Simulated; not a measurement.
## LiB, space group P6_3/mmc: a short molecular-dynamics run, step by step

With the program through its Python package.

Interactive session:
```pycon
>>> from dataclasses import dataclass
>>> import json
>>> import dft as az
>>> from ase import Atoms
>>> from ase.neighborlist import neighbor_list
>>> import numpy as np
>>> @dataclass(frozen=True)
... class RunConfig:
...     functional: str = "pbesol"
...     cutoff_ev: int = 450
...     kgrid: tuple[int, ...] = (2, 2, 1)
...     occupations: str = "Gaussian"
...     tolerance: float = 1e-08
...     n_steps: int = 20
...     temperature_k: int = 2000
...
>>> settings = RunConfig()
>>> cell = (
...     az.Lattice.from_parameters(4.009704, 4.009704, 3.09538, alpha=90.0, beta=90.0, gamma=120.0)
...     .atom("Li", (1 / 3, 2 / 3, 0.25))
...     .atom("Li", (2 / 3, 1 / 3, 0.75))
...     .atom("B", (0.0, 0.0, 0.25))
...     .atom("B", (0.0, 0.0, 0.75))
... )
>>> cell.resolved().tree()["lattice"]
((4.009704, 0.0, 0.0), (-2.004851999999999, 3.472505525656079, 0.0), (1.895373604572367e-16, 3.2828833824443015e-16, 3.0953800000000005))
>>> # a coarse mesh keeps each step cheap
>>> calc = (
...     cell.supercell(1, 1, 2).calculation()
...     .functional(settings.functional)
...     .basis(settings.cutoff_ev)
...     .kpoints(*settings.kgrid)
...     .occupations(settings.occupations)
...     .scf(tolerance=settings.tolerance)
...     .md(az.Ensemble.NVT_LANGEVIN, timestep=0.5, steps=settings.n_steps, temperature=settings.temperature_k, initial_velocities="maxwell_boltzmann", seed=156)
... )
>>> res = calc.run(threads=1, backend="cpu", events_out="lib.ndjson")
DeckWarning: md: disabling space-group detection — thermal motion breaks the input geometry's symmetry, so no spatial operation reduces the k-mesh or symmetrises the density; time reversal is kept, so that k and −k are solved as one point where they differ and the mesh holds both, and exact exchange and, on two spinor [...]
>>> with open("lib.ndjson") as stream:
...     events = [json.loads(line) for line in stream]
...
>>> steps = [e["data"] for e in events if e["event"] == "md_step"]
>>> report = res.report
>>> sorted(key for key in report if key.endswith("_ev"))
['energy_sigma0_ev', 'entropy_ts_ev', 'fermi_energy_ev', 'free_energy_ev', 'gap_by_band_count_ev', 'harris_foulkes_ev', 'internal_energy_ev', 'lagrangian_above_aufbau_ev', 'lagrangian_ev', 'lagrangian_sigma0_ev']
>>> report["mixing_algorithm"], report["preconditioner"], report["eigensolver"]
('MSR1', 'Kerker', 'band_cg')
>>> res.unlabelled_reasons
>>> print(" step   t (fs)     E_pot (eV)   E_kin (eV)    T (K)")
 step   t (fs)     E_pot (eV)   E_kin (eV)    T (K)
>>> for s in steps[::1]:
...     print(f"{s['step']:5d} {s['time_fs']:8.1f} {s['lagrangian_ev']:14.4f} {s['e_kin_ev']:12.4f} {s['temperature_k']:8.1f}")
...
    0      0.0     -1421.4289       1.8096   1750.0
    1      0.5     -1421.4239       1.8878   1825.6
    2      1.0     -1421.4096       2.0047   1938.6
    3      1.5     -1421.3874       1.8645   1803.1
    4      2.0     -1421.3577       1.7861   1727.2
    5      2.5     -1421.3218       1.6884   1632.7
    6      3.0     -1421.2803       1.5868   1534.5
    7      3.5     -1421.2358       1.6633   1608.5
    8      4.0     -1421.1895       1.7236   1666.8
    9      4.5     -1421.1407       1.6996   1643.6
   10      5.0     -1421.0924       1.6422   1588.0
   11      5.5     -1421.0422       1.6416   1587.5
   12      6.0     -1420.9902       1.5621   1510.7
   13      6.5     -1420.9389       1.6838   1628.3
   14      7.0     -1420.8939       1.6191   1565.8
   15      7.5     -1420.8593       1.5116   1461.7
   16      8.0     -1420.8341       1.6689   1613.9
   17      8.5     -1420.8119       1.6278   1574.2
   18      9.0     -1420.7881       1.6028   1550.0
   19      9.5     -1420.7651       1.5554   1504.1
   20     10.0     -1420.7450       1.4631   1414.9
>>> temperature = np.array([s["temperature_k"] for s in steps])
>>> print(f"mean temperature of the second half {temperature[len(steps) // 2 :].mean():.1f} K")
mean temperature of the second half 1545.4 K
>>> symbols = [site.symbol for site in res.lattice.sites]
>>> pairs = np.concatenate([neighbor_list("d", Atoms(symbols, positions=s["positions_ang"], cell=res.lattice.cell_ang, pbc=True), 4.5) for s in steps[len(steps) // 2 :]])
>>> counts, edges = np.histogram(pairs, bins=np.arange(0.5, 4.51, 0.25))
>>> for low, count in zip(edges, counts / (len(symbols) * len(steps[len(steps) // 2 :]))):
...     print(f"{low:4.2f}-{low + 0.25:4.2f} A  {count:6.2f} neighbours an atom")
...
0.50-0.75 A    0.00 neighbours an atom
0.75-1.00 A    0.00 neighbours an atom
1.00-1.25 A    0.00 neighbours an atom
1.25-1.50 A    0.25 neighbours an atom
1.50-1.75 A    0.75 neighbours an atom
1.75-2.00 A    0.00 neighbours an atom
2.00-2.25 A    0.98 neighbours an atom
2.25-2.50 A    2.30 neighbours an atom
2.50-2.75 A    3.59 neighbours an atom
2.75-3.00 A    5.05 neighbours an atom
3.00-3.25 A    1.59 neighbours an atom
3.25-3.50 A    0.52 neighbours an atom
3.50-3.75 A    1.89 neighbours an atom
3.75-4.00 A    2.07 neighbours an atom
4.00-4.25 A    9.00 neighbours an atom
4.25-4.50 A    5.39 neighbours an atom
>>> with open("trajectory.xyz", "w") as handle:
...     for s in steps[::5]:
...         handle.write(f"{len(s['positions_ang'])}\nt = {s['time_fs']} fs\n")
...         for site, xyz in zip(res.lattice.sites, s["positions_ang"]):
...             handle.write("{} {:.4f} {:.4f} {:.4f}\n".format(site.symbol, *xyz))
...
13
24
24
23
23
24
24
23
23
13
24
24
24
23
24
24
25
24
13
24
24
24
25
24
24
25
24
13
24
24
24
25
24
24
25
24
14
24
24
24
25
24
24
25
24
```

It writes `trajectory.xyz`:
```text
8
t = 0.0 fs
Li 0.0000 2.3150 0.7738
Li 2.0049 1.1575 2.3215
B 0.0000 0.0000 0.7738
B 0.0000 0.0000 2.3215
Li 0.0000 2.3150 3.8692
Li 2.0049 1.1575 5.4169
B 0.0000 0.0000 3.8692
B 0.0000 0.0000 5.4169
8
t = 2.5 fs
Li 0.0348 2.3503 0.8424
Li 1.9999 1.1818 2.2504
B -0.0153 0.0286 0.8110
B 0.0015 0.0011 2.2925
Li 0.0138 2.2455 3.8206
Li 2.0249 1.1247 5.4647
B -0.0042 -0.0090 3.8404
B -0.0256 0.0036 5.4330
8
t = 5.0 fs
Li 0.0775 2.3870 0.9050
Li 1.9903 1.2136 2.1738
B -0.0192 0.0555 0.8396
B -0.0014 -0.0088 2.2694
Li 0.0226 2.1793 3.7765
Li 2.0304 1.0830 5.5004
B -0.0135 -0.0187 3.8217
B -0.0484 0.0034 5.4379
8
t = 7.5 fs
Li 0.1207 2.4242 0.9634
Li 1.9838 1.2434 2.0903
B -0.0280 0.0867 0.8633
B -0.0064 -0.0168 2.2602
Li 0.0390 2.1134 3.7418
Li 2.0477 1.0354 5.5251
B -0.0154 -0.0263 3.8153
B -0.0714 0.0034 5.4231
8
t = 10.0 fs
Li 0.1633 2.4482 1.0236
Li 1.9710 1.2634 2.0035
B -0.0402 0.1246 0.8679
B -0.0151 -0.0205 2.2674
Li 0.0516 2.0447 3.7087
Li 2.0731 0.9914 5.5393
B -0.0237 -0.0353 3.8290
B -0.0896 0.0047 5.4024
```

Total energies depend on the potentials; only differences at equal settings carry meaning. A total without «per atom» is that of the cell as typed. For a metal this mesh is far too coarse, so the numbers only illustrate the procedure. A gap by band count of zero or less means overlapping bands, a metal. This cell is a computed structure, which may not be the phase found in nature. Gaps and levels are Kohn-Sham values on a finite set of k-points. Warnings are shown shortened and without file and line. A small cell, a coarse mesh and a very short run: it shows the set-up and gives no equilibrium averages. Wall time of the script: 11 s on 1 thread of Arm Neoverse V2, on a shared host, peak memory 0.41 GiB.

(Lines on the test bed's own set-up are left out of the output.)
